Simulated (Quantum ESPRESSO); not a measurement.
Here is a Quantum ESPRESSO 7.5 calculation.

File pw.in:

```
&CONTROL
  calculation = 'scf'
  prefix = 'pwscf'
  outdir = './tmp'
  pseudo_dir = './pseudo'
  tprnfor = .true.
  tstress = .true.
  disk_io = 'low'
  verbosity = 'high'
/
&SYSTEM
  ibrav = 0
  celldm(1) = 8
  nat = 2
  ntyp = 2
  ecutwfc = 84
  nbnd = 21
  input_dft = 'blyp'
  occupations = 'smearing'
  smearing = 'fd'
  degauss = 0.00367493
/
&ELECTRONS
  conv_thr = 4d-10
  electron_maxstep = 120
  mixing_beta = 0.5
  startingwfc = 'random'
  mixing_ndim = 16
/
ATOMIC_SPECIES
As    74.9216 As.upf
Ga    69.7230 Ga.upf
CELL_PARAMETERS alat
  0.0000000000000   0.6677465369248   0.6677465369248
  0.6677465369248   0.0000000000000   0.6677465369248
  0.6677465369248   0.6677465369248   0.0000000000000
ATOMIC_POSITIONS crystal
As     0.7450170000    0.7508990000    0.7511000000
Ga     0.0008110000   -0.0020210000   -0.0028530000
K_POINTS automatic
6 6 6 0 0 0
```

File scf2.in:

```
&CONTROL
  calculation = 'scf'
  prefix = 'pwscf'
  outdir = './tmp'
  pseudo_dir = './pseudo'
  tprnfor = .true.
  tstress = .true.
  disk_io = 'low'
  verbosity = 'high'
/
&SYSTEM
  ibrav = 0
  celldm(1) = 8
  nat = 2
  ntyp = 2
  ecutwfc = 84
  nbnd = 21
  input_dft = 'blyp'
  occupations = 'fixed'
/
&ELECTRONS
  conv_thr = 1d-11
  electron_maxstep = 120
  mixing_beta = 0.5
  startingwfc = 'file'
  mixing_ndim = 16
  startingpot = 'file'
/
ATOMIC_SPECIES
As    74.9216 As.upf
Ga    69.7230 Ga.upf
CELL_PARAMETERS alat
  0.0000000000000   0.6677465369248   0.6677465369248
  0.6677465369248   0.0000000000000   0.6677465369248
  0.6677465369248   0.6677465369248   0.0000000000000
ATOMIC_POSITIONS crystal
As     0.7450170000    0.7508990000    0.7511000000
Ga     0.0008110000   -0.0020210000   -0.0028530000
K_POINTS automatic
6 6 6 0 0 0
```

berry1.in

```
&CONTROL
  calculation = 'nscf'
  prefix = 'pwscf'
  outdir = './tmp'
  pseudo_dir = './pseudo'
  disk_io = 'low'
  verbosity = 'high'
  lberry = .true.
  gdir = 1
  nppstr = 12
/
&SYSTEM
  ibrav = 0
  celldm(1) = 8
  nat = 2
  ntyp = 2
  ecutwfc = 84
  input_dft = 'blyp'
  occupations = 'fixed'
  nosym = .true.
/
&ELECTRONS
  conv_thr = 1d-09
  electron_maxstep = 120
  mixing_beta = 0.5
  startingwfc = 'random'
  mixing_ndim = 16
  diago_david_ndim = 4
/
ATOMIC_SPECIES
As    74.9216 As.upf
Ga    69.7230 Ga.upf
CELL_PARAMETERS alat
  0.0000000000000   0.6677465369248   0.6677465369248
  0.6677465369248   0.0000000000000   0.6677465369248
  0.6677465369248   0.6677465369248   0.0000000000000
ATOMIC_POSITIONS crystal
As     0.7450170000    0.7508990000    0.7511000000
Ga     0.0008110000   -0.0020210000   -0.0028530000
K_POINTS automatic
12 6 6 0 0 0
```

Contents of berry2.in:

```
&CONTROL
  calculation = 'nscf'
  prefix = 'pwscf'
  outdir = './tmp'
  pseudo_dir = './pseudo'
  disk_io = 'low'
  verbosity = 'high'
  lberry = .true.
  gdir = 2
  nppstr = 12
/
&SYSTEM
  ibrav = 0
  celldm(1) = 8
  nat = 2
  ntyp = 2
  ecutwfc = 84
  input_dft = 'blyp'
  occupations = 'fixed'
  nosym = .true.
/
&ELECTRONS
  conv_thr = 1d-09
  electron_maxstep = 120
  mixing_beta = 0.5
  startingwfc = 'random'
  mixing_ndim = 16
  diago_david_ndim = 4
/
ATOMIC_SPECIES
As    74.9216 As.upf
Ga    69.7230 Ga.upf
CELL_PARAMETERS alat
  0.0000000000000   0.6677465369248   0.6677465369248
  0.6677465369248   0.0000000000000   0.6677465369248
  0.6677465369248   0.6677465369248   0.0000000000000
ATOMIC_POSITIONS crystal
As     0.7450170000    0.7508990000    0.7511000000
Ga     0.0008110000   -0.0020210000   -0.0028530000
K_POINTS automatic
6 12 6 0 0 0
```

berry3.in

```
&CONTROL
  calculation = 'nscf'
  prefix = 'pwscf'
  outdir = './tmp'
  pseudo_dir = './pseudo'
  disk_io = 'low'
  verbosity = 'high'
  lberry = .true.
  gdir = 3
  nppstr = 12
/
&SYSTEM
  ibrav = 0
  celldm(1) = 8
  nat = 2
  ntyp = 2
  ecutwfc = 84
  input_dft = 'blyp'
  occupations = 'fixed'
  nosym = .true.
/
&ELECTRONS
  conv_thr = 1d-09
  electron_maxstep = 120
  mixing_beta = 0.5
  startingwfc = 'random'
  mixing_ndim = 16
  diago_david_ndim = 4
/
ATOMIC_SPECIES
As    74.9216 As.upf
Ga    69.7230 Ga.upf
CELL_PARAMETERS alat
  0.0000000000000   0.6677465369248   0.6677465369248
  0.6677465369248   0.0000000000000   0.6677465369248
  0.6677465369248   0.6677465369248   0.0000000000000
ATOMIC_POSITIONS crystal
As     0.7450170000    0.7508990000    0.7511000000
Ga     0.0008110000   -0.0020210000   -0.0028530000
K_POINTS automatic
6 6 12 0 0 0
```

Potentials or basis: PseudoDojo 0.5 SR PBE standard.

Launch:

```bash
$ OMP_NUM_THREADS=1 pw.x -in pw.in > pw.out
$ OMP_NUM_THREADS=1 pw.x -in scf2.in > scf2.out
$ OMP_NUM_THREADS=1 pw.x -in berry1.in > berry1.out
$ OMP_NUM_THREADS=1 pw.x -in berry2.in > berry2.out
$ OMP_NUM_THREADS=1 pw.x -in berry3.in > berry3.out
```

Predict the pressure.

6.4 GPa.

What does it give for the band gap on the k mesh?

0.26 eV, direct.

Predict the largest force.

0.212 eV/Å.

Berry-phase polarisation along the lattice vectors (C/m²): 1.080, 1.053, 1.050; quanta: 1.418, 1.418, 1.418

Caveat: the potentials were made for another functional, which shifts forces and pressure; the gap on the mesh is small and may close between mesh points, in which case fixed occupations spoil the response.

The Quantum ESPRESSO run behind this (2 atoms in its input) took 13 min of wall time on one thread of Arm Neoverse V1. The host was shared, so the time is rough.
